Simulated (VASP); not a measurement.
Wanted: the native input for a VASP 6.6.1 run.

- Task: G0W0 quasiparticle levels
- Functional: PBE
- Potentials or basis: VASP PAW PBE potentials, release 64 (Ta_sv_GW, P_GW)
- Cutoff: 450 eV
- k mesh: 5 × 5 × 5
- Occupations: gaussian, width 0.01 eV
- Spin: no spin polarisation
- Cutoff of the response function: 100
- Frequency points: 64
- Empty bands: 143
- GW scheme: G0W0
- GW iterations: 1
- Further INCAR settings: ALGO = EVGW0; EDIFF = 1e-08; NBANDS = 161

The system is TaP.

```
Ta P
1.0
    -1.66250    1.66250    5.70070
     1.66250   -1.66250    5.70070
     1.66250    1.66250   -5.70070
Ta P
2 2
Direct
  0.74958 0.74958 0.00000
  0.49958 0.99958 0.50000
  0.16642 0.16642 0.00000
  0.91642 0.41642 0.50000
```

The cell is a database's computed one.

One way to write it, as run:

POSCAR

```
TaP
1.0
   -1.6624996000      1.6624996000      5.7006965200
    1.6624996000     -1.6624996000      5.7006965200
    1.6624996000      1.6624996000     -5.7006965200
Ta P
2 2
Direct
    0.7495844200      0.7495844200      0.0000000000
    0.4995844200      0.9995844200      0.5000000000
    0.1664175700      0.1664175700      0.0000000000
    0.9164175700      0.4164175700      0.5000000000
```

INCAR.step1

```
SYSTEM = TaP
ALGO = Fast ; EDIFF = 1E-8
ENCUT = 450 ; GGA = PE
ISMEAR = 0 ; LASPH = .True.
LCHARG = .False. ; LREAL = .False.
LWAVE = .True. ; NELM = 100
PREC = Accurate ; SIGMA = 0.01
```

INCAR.step2

```
SYSTEM = TaP
ALGO = Exact ; EDIFF = 1E-8
ENCUT = 450 ; GGA = PE
ISMEAR = 0 ; ISTART = 1
LASPH = .True. ; LCHARG = .False.
LOPTICS = .True. ; LREAL = .False.
LWAVE = .True. ; NBANDS = 161
NELM = 1 ; PREC = Accurate
SIGMA = 0.01
```

INCAR.step3

```
SYSTEM = TaP
ALGO = EVGW0 ; EDIFF = 1E-8
ENCUT = 450 ; ENCUTGW = 100
GGA = PE ; ISMEAR = 0
ISTART = 1 ; LASPH = .True.
LCHARG = .False. ; LREAL = .False.
LWAVE = .False. ; NBANDS = 161
NBANDSGW = 26 ; NELMGW = 1
NOMEGA = 64 ; PREC = Accurate
PRECFOCK = Fast ; SIGMA = 0.01
```

KPOINTS

```
k-points
0
Gamma
  5 5 5
  0 0 0
```

Potentials or basis: VASP PAW PBE potentials, release 64 (Ta_sv_GW, P_GW).

The run is started by

```console
$ cat potpaw_PBE.64/Ta_sv_GW/POTCAR potpaw_PBE.64/P_GW/POTCAR > POTCAR
$ cp INCAR.step1 INCAR
$ mpirun -np 1 vasp_std > vasp.out
$ cp INCAR.step2 INCAR
$ mpirun -np 1 vasp_std > vasp.out
$ cp INCAR.step3 INCAR
$ mpirun -np 1 vasp_std > vasp.out
```

Results of the run:

```json
{"Band gap on the k mesh, mean-field level": "0.18 eV, indirect (least direct gap 0.30 eV)", "Quasiparticle gap": "0.35 eV", "Least direct quasiparticle gap": "0.35 eV"}
```

Caveat: the k mesh is coarse (spacing up to 0.53 Å⁻¹), so the values aren't converged; bands, screening cutoff and mesh are small and nothing is extrapolated, so the quasiparticle values aren't converged; spin-orbit coupling is left out, which moves the levels of the heavy elements; an odd mesh through Γ misses points on the zone boundary, where band edges often lie.

Run time: 52 min on 1 thread of Intel(R) Xeon(R) 6975P-C (Granite Rapids), on a shared host, peak memory 0.99 GiB.
